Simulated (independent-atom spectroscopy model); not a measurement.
Calculated thin-foil intensities (RBEB ionisation, xraylib yields and rates) for an ideal detector. Only a fixed set of main lines is modelled (Kα, Kβ; from Sc Lℓ, Lη, Lα, Lβ1-4,6,15, Lγ1-3; from Gd Mα and Mβ, which are rough), and Siegbahn partners within 80 eV are merged at their weighted mean. Lines under 0.5 % are left out. Conditions: 120 keV beam, spectrum up to 20 keV.

Q: Every element of the compound shows at least one peak. Which elements are present, and in what ratio?

| energy (keV) | relative intensity |
| --- | --- |
| 0.811 | 6.2 |
| 0.831 | 1.5 |
| 0.930 | 100.0 |
| 0.949 | 25.7 |
| 1.023 | 5.0 |
| 1.120 | 4.6 |
| 1.155 | 1.7 |
| 1.282 | 98.1 |
| 1.317 | 41.4 |
| 1.384 | 5.8 |
| 3.954 | 1.7 |
| 4.331 | 0.54 |
| 4.465 | 43.6 |
| 4.827 | 19.3 |
| 4.897 | 7.6 |
| 5.157 | 6.9 |
| 5.531 | 3.1 |
| 5.804 | 1.7 |
| 8.041 | 86.6 |
| 8.905 | 11.6 |
| 10.532 | 71.4 |
| 11.724 | 10.4 |

In this model the signal per atom, relative to the largest, is 1.00 for the peak at 0.930, 0.981 for the peak at 1.282, 0.872 for the peak at 4.465.

A: BaCu₂As₂. Assignments: 0.811 Cu Lℓ, 0.831 Cu Lη, 0.930 Cu Lα1,2, 0.949 Cu Lβ1, 1.023 Cu Lβ3,4, 1.120 As Lℓ, 1.155 As Lη, 1.282 As Lα1,2, 1.317 As Lβ1, 1.384 As Lβ3,4, 3.954 Ba Lℓ, 4.331 Ba Lη, 4.465 Ba Lα1,2, 4.827 Ba Lβ1, 4.897 Ba Lβ3,4, 5.157 Ba Lβ2,15, 5.531 Ba Lγ1, 5.804 Ba Lγ2,3, 8.041 Cu Kα1,2, 8.905 Cu Kβ1,3, 10.532 As Kα1,2, 11.724 As Kβ1,3. Intensity over signal per atom gives Cu 100.0/1.00 ≈ 100, As 98.1/0.981 ≈ 100, Ba 43.6/0.872 ≈ 50, in the ratio 2 : 2 : 1.
